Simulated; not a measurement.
## How much do the gradients of SiBr4 with hydrogen replacing Br depend on the method?

Cell: a supercell of SiBr4 (space group P2_1/c) built from a COD entry (perhaps calculated rather than measured), with the ions relaxed around the defect (PBE).

```yaml
crystal:
  lattice:
    - [10.13190, 0.00000, 0.00000]
    - [0.00000, 13.40040, 0.00000]
    - [-2.24488, 0.00000, 9.98977]
  atoms:
    - { symbol: Si, position: [0.25280, 0.29343, 0.63890] }
    - { symbol: Si, position: [0.25078, 0.78528, 0.64009] }
    - { symbol: Si, position: [0.74821, 0.03802, 0.85845] }
    - { symbol: Si, position: [0.74752, 0.53833, 0.85765] }
    - { symbol: Si, position: [0.74900, 0.21512, 0.35985] }
    - { symbol: Si, position: [0.74872, 0.71370, 0.35833] }
    - { symbol: Si, position: [0.24878, 0.46197, 0.14308] }
    - { symbol: Si, position: [0.25059, 0.96430, 0.13947] }
    - { symbol: H, position: [0.21903, 0.39844, 0.60018] }
    - { symbol: Br, position: [0.18998, 0.94061, 0.58438] }
    - { symbol: Br, position: [0.80805, 0.19345, 0.91454] }
    - { symbol: Br, position: [0.80862, 0.69359, 0.91270] }
    - { symbol: Br, position: [0.81000, 0.05970, 0.41433] }
    - { symbol: Br, position: [0.80695, 0.55788, 0.41423] }
    - { symbol: Br, position: [0.19215, 0.30640, 0.08617] }
    - { symbol: Br, position: [0.19193, 0.80843, 0.08434] }
    - { symbol: Br, position: [0.30044, 0.21227, 0.46717] }
    - { symbol: Br, position: [0.30389, 0.70786, 0.46853] }
    - { symbol: Br, position: [0.69485, 0.46162, 0.02976] }
    - { symbol: Br, position: [0.69686, 0.96023, 0.03067] }
    - { symbol: Br, position: [0.69416, 0.29084, 0.53170] }
    - { symbol: Br, position: [0.69783, 0.79195, 0.53030] }
    - { symbol: Br, position: [0.30070, 0.04218, 0.96677] }
    - { symbol: Br, position: [0.29849, 0.54109, 0.97086] }
    - { symbol: Br, position: [0.07797, 0.22234, 0.69862] }
    - { symbol: Br, position: [0.08148, 0.70579, 0.69804] }
    - { symbol: Br, position: [0.91719, 0.45898, 0.79975] }
    - { symbol: Br, position: [0.91845, 0.96076, 0.79909] }
    - { symbol: Br, position: [0.91949, 0.29483, 0.30386] }
    - { symbol: Br, position: [0.91942, 0.79028, 0.29901] }
    - { symbol: Br, position: [0.08010, 0.04093, 0.19923] }
    - { symbol: Br, position: [0.07831, 0.53745, 0.20444] }
    - { symbol: Br, position: [0.42951, 0.28989, 0.80946] }
    - { symbol: Br, position: [0.42756, 0.78559, 0.81030] }
    - { symbol: Br, position: [0.57044, 0.03720, 0.68940] }
    - { symbol: Br, position: [0.57068, 0.53822, 0.68728] }
    - { symbol: Br, position: [0.57351, 0.21608, 0.18855] }
    - { symbol: Br, position: [0.57120, 0.71481, 0.18901] }
    - { symbol: Br, position: [0.42602, 0.46440, 0.31295] }
    - { symbol: Br, position: [0.42831, 0.96576, 0.30856] }
```

Atom numbers follow the list; atoms alike are taken as one site, whose name carries the number of the first.

First run. All values are calculated (DFT, PBE, plane waves and PAW, scalar-relativistic, 420 eV cutoff, Γ-centred 2×2×2 k-points, Fermi–Dirac smearing 0.01 eV), not measured.

```
site  atom  V_zz (10²¹ V/m²)     η
 Si1     1             -5.28  0.02
 Si4     4             -0.13  0.78
   H     9              1.36  0.00
Br10    10              50.6  0.01
Br17    17              48.2  0.01
Br25    25              47.6  0.03
Br32    32              50.2  0.03
Br33    33              48.2  0.03
Br34    34              50.8  0.03
Br35    35              50.8  0.03
Br37    37              50.9  0.03
Br38    38              50.8  0.03
Br39    39              50.6  0.02
Br40    40              50.9  0.02
```

Second run. The same atoms and settings, except that the functional is r2SCAN and the cutoff is 500 eV.

(1) Given the first result, estimate the second.

Answers

(1) 

| site | atom | V_zz | η | change of V_zz |
| --- | --- | --- | --- | --- |
| Si1 | 1 | -5.34 | 0.02 | -0.06 |
| Si4 | 4 | -0.13 | 0.77 | 0.00 |
| H | 9 | 1.34 | 0.00 | -0.02 |
| Br10 | 10 | 50.4 | 0.01 | -0.21 |
| Br17 | 17 | 47.8 | 0.02 | -0.32 |
| Br25 | 25 | 47.3 | 0.03 | -0.32 |
| Br32 | 32 | 49.9 | 0.03 | -0.27 |
| Br33 | 33 | 47.8 | 0.03 | -0.38 |
| Br34 | 34 | 50.5 | 0.03 | -0.30 |
| Br35 | 35 | 50.5 | 0.03 | -0.31 |
| Br37 | 37 | 50.6 | 0.02 | -0.30 |
| Br38 | 38 | 50.5 | 0.03 | -0.31 |
| Br39 | 39 | 50.3 | 0.03 | -0.30 |
| Br40 | 40 | 50.5 | 0.02 | -0.32 |

The largest change of V_zz is on Br33, from 48.2 to 47.8. In per cent, |V_zz| changes by +1 on Si, -2 on H, -1 to 0 on Br (all sites that start above 0.5). The table leaves out 26 of the 40 sites, with |V_zz| up to 50.90; their tensors move by 0.31 at most along any direction. The statements above cover all sites.

The defect repeats with the cell of 40 atoms, so it feels its images: sites between two images don't show the values beside a lone defect, and zeros or small values of η there can come from the images' arrangement. Br and Si carry a gradient in the pure host already, so the values there aren't the defect's effect alone.

Run times: of two timed runs behind this (inputs of 40 atoms), the shorter took 1.8 min of wall time and the longer 3.3 min, on 4 threads of Arm Neoverse V2. Launch command: `dft run input.yaml --threads 4 --pin off --max-ram 8192MiB --backend cpu --events-out ev --progress --plain --runs-dir out`. The machines were shared with other jobs. The program was a development build.
